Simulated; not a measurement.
**A run on Al$_{2}$Ru that went wrong**

The input below was meant for crystalline Al$_{2}$Ru, with r2SCAN, plane waves and PAW.

```yaml
crystal:
  lattice:
    - [-1.56042162, 1.56042162, 4.22180559]
    - [1.56042162, -1.56042162, 4.22180559]
    - [1.56042162, 1.56042162, -4.22180559]
  atoms:
    - { symbol: Al, position: [0.65920219, 0.65920219, 0.0] }
    - { symbol: Al, position: [0.34079781, 0.34079781, 0.0] }
    - { symbol: Ru, position: [0.0, 0.0, 0.0] }
basis:
  ecutwfc: 500
kpoints:
  mp_grid: { grid: [18, 18, 18] }
hamiltonian:
  xc: r2scan
scf:
  occupations: { method: gaussian, width: 0.1 }
  max_iter: 3
output:
  forces: true
  stress: true
  eigenvalues: true
```

Command:

```bash
dft run input.yaml --threads 1 --pin off --max-ram 2560MiB --backend cpu --events-out ev --progress --plain --runs-dir out
```

The program printed (HF is the Harris–Foulkes energy, dr2 the density residual in eV):

```text
basis.fft_grid_basis auto: the FFT boxes are laid along the combinations [[1, 0, 1], [0, 1, 1], [0, 0, 1]] of the cell's own vectors, 3.121, 3.121 and 4.764 Å long. The dense box has 24×24×36 points. Along the cell's own vectors, as sized, it would have 36×36×36, 2.25 times as many. Of the 16 symmetry operations that the crystal satisfies within crystal.symmetry.tolerance (time reversal apart …
Pseudopotential: Al, paw, valence charge 3, recommended cutoff 500 eV (meta_gga)
Pseudopotential: Ru, paw, valence charge 16, recommended cutoff 500 eV (meta_gga)
Crystal: 3 atoms, lattice volume = 41.119 Å³
Basis set: ecut = 500 eV, 1047 PW (Γ), FFT grids on a1+a3, a2+a3, a3, exchange–correlation on 96×96×144 points (64 copies of the dense FFT grid, shifted against one another)
Bands: 15, of which v1, the nominal top of the filled ones, is band 11 counted from 1 (10 counted from 0)
Symmetry: 16 space group operations
Space group: I4/mmm (ITA 139), of the structure as read, at distance tolerance 3.5e-5 Å
k-points: 480 of 5832
PAW frozen core: Al, regenerated for the run's functional (the file was generated under x = pbe(κ = 0.804, μ = 0.2195), c = pbe(β = 0.0667))
PAW frozen core: Ru, regenerated for the run's functional (the file was generated under x = pbe(κ = 0.804, μ = 0.2195), c = pbe(β = 0.0667))
Initial density: superposition of atomic densities, corrected by the library's trained network
SCF iter   1: HF=-6973.751754 eV  Δρ=8.73e-3  dr2=1.74e-2  dr2_τ=3.65e-2
SCF iter   2: HF=-6973.775146 eV  Δρ=4.29e-3  dr2=8.01e-3  dr2_τ=5.60e-4
SCF iter   3: HF=-6973.776449 eV  Δρ=5.16e-3  dr2=1.60e-2  dr2_τ=1.16e-3
Error: did not converge after 3 iterations: dr2 = 1.60e-2 (threshold 1.00e-7), under the density mixer `msr1`, which `scf.mixing.algorithm: auto` chose by the deck's other keys (type `scf.mixing.algorithm: msr1` to keep it); raise `scf.max_iter`, which need not help a stalled SCF …
```

Question: Which fault does the input hold?
A. Too few SCF iterations allowed
B. A relaxation cut at too few steps
C. Plain mixing at a large step in a long cell
D. A cutoff meant in rydberg typed as eV
E. Lattice vectors in bohr read as angstrom

Answer: A. The limit came before the density residual met its threshold. The cure is a higher or no limit.

Mended input, as a difference:

```diff
 scf:
-  max_iter: 3
```

Result of the mended run: a pressure of 0.12 GPa, no gap.

The mended run took 12 s on 1 thread of AMD EPYC 9R45 96-Core Processor (Zen 5) (shared host), peak memory 0.71 GiB.